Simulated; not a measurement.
## SnO2: the effect of functional

Crystal: SnO2.

```
Sn O
1.0
     4.78800    0.00000    0.00000
     0.00000    4.86658    0.00000
     0.00000    0.00000    3.24090
Sn O
2 4
Direct
  0.00000 0.00000 0.00000
  0.50000 0.50000 0.50000
  0.70815 0.67896 0.00000
  0.20814 0.82104 0.50000
  0.79185 0.17896 0.50000
  0.29185 0.32104 0.00000
```

The cell is a database's computed one.

Alike in all runs:

```yaml
Program: an electronic-structure code
Task: band structure
Potentials_or_basis: all-electron LAPW, scalar-relativistic
Cutoff: 365 eV (chosen from the basis error)
Basis_error_allowed: 0.002 eV/atom
k_mesh: 6 × 6 × 8
Occupations: fermi-dirac, width 0.05 eV
Spin: no spin polarisation
```

One run gave: gap on the mesh 1.40 eV; pressure -8.2 GPa; largest force 0.13 eV/Å. Which functional did it use?
A. PBEsol
B. r2SCAN
C. LDA

B.

| functional | gap on the mesh (eV) | pressure (GPa) | largest force (eV/Å) |
| --- | --- | --- | --- |
| PBEsol | 0.73 | -6.3 | 0.12 |
| LDA | 0.69 | -11.1 | 0.17 |
| r2SCAN | 1.40 | -8.2 | 0.13 |

Caveats: spin-orbit coupling is left out, which moves the levels of the heavy elements.

Wall-clock times with 6 atoms in the input: LDA band structure, 46 s; PBEsol band structure, 47 s; r2SCAN band structure, 52 s. They ran on 4 threads of Arm Neoverse V1. This isn't a like-for-like benchmark. The hosts were shared, so the times are rough. The program was a development build.
